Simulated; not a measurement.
# NiO2: the effect of fixed moment

NiO2:

```
Ni O
1.0
     2.43770   -1.40705    0.00000
     2.43770    1.40705    0.00000
    -1.60732    0.00000    4.52531
Ni O
1 2
Direct
  0.00000 0.00000 0.00000
  0.26200 0.26200 0.76900
  0.73800 0.73800 0.23100
```

Alike in all runs:

```yaml
Program: an electronic-structure code
Task: single point
Functional: PBEsol
Potentials_or_basis: built-in PAW
Cutoff: "420 eV (not typed: the program's choice for these potentials)"
k_mesh: 9 × 9 × 5
Occupations: fermi-dirac, width 0.05 eV
```

| fixed moment | spin | starting moments | energy over the lowest run (meV/atom) | pressure (GPa) | largest force (eV/Å) |
| --- | --- | --- | --- | --- | --- |
| 0 | collinear spin, program default start | - | 0.0 | -17.4 | 2.12 |
| 0.2 | collinear spin, ferromagnetic start | [0.2, 0.0, 0.0] μB | 31.0 | -16.7 | 2.04 |
| 0.5 | collinear spin, ferromagnetic start | [0.5, 0.0, 0.0] μB | ? | ? | ? |
| 0.8 | collinear spin, ferromagnetic start | [0.8, 0.0, 0.0] μB | 148.7 | -13.8 | 1.77 |
| 1 | collinear spin, ferromagnetic start | [1.0, 0.0, 0.0] μB | 189.0 | -12.7 | 1.67 |
| 1.2 | collinear spin, ferromagnetic start | [1.2, 0.0, 0.0] μB | 229.0 | -11.5 | 1.58 |
| 1.5 | collinear spin, ferromagnetic start | [1.5, 0.0, 0.0] μB | 288.1 | -9.7 | 1.44 |
| 2 | collinear spin, ferromagnetic start | [2.0, 0.0, 0.0] μB | 383.7 | -6.4 | 1.20 |

Question: What does the run with fixed moment 0.5 give?

Answer: Energy over the lowest run 88.6 meV/atom; pressure -15.4 GPa; largest force 1.91 eV/Å.

Worked out: A parabola through the other rows of the energy over the lowest run, of slope 192 meV/atom per unit of fixed moment there, gives 92.3 meV/atom, against the run's 88.6. A parabola through the other rows of the pressure, of slope 4.77 GPa per unit of fixed moment there, gives -15.3 GPa, against the run's -15.4. A straight line through the other rows of the largest force, of slope -0.461 eV/Å per unit of fixed moment, gives 1.90 eV/Å, against the run's 1.91.

Caveats: the total moment is fixed, so each spin has its own Fermi level; the PAW data sets come from PBE, with cores solved anew for the run's functional, which leaves a small shift of forces and pressure; forces of over 1 eV/Å show positions far from the minimum, so gaps and moduli don't describe the material at rest; the thresholds are loose for stress; a cell with one magnetic atom can't hold antiferromagnetic order, which such compounds often take (some runs).

Timing: 8 timed runs behind this (PBEsol single point; inputs of 3 atoms) took 11 to 23 s of wall time each (median 17 s), on 2 threads of AMD EPYC (Zen 3). Launch command: `dft run input.yaml --threads 2 --pin off --max-ram 5632MiB --backend cpu --events-out ev --progress --plain --runs-dir out`. The hosts were shared with other jobs. The program was a development build.
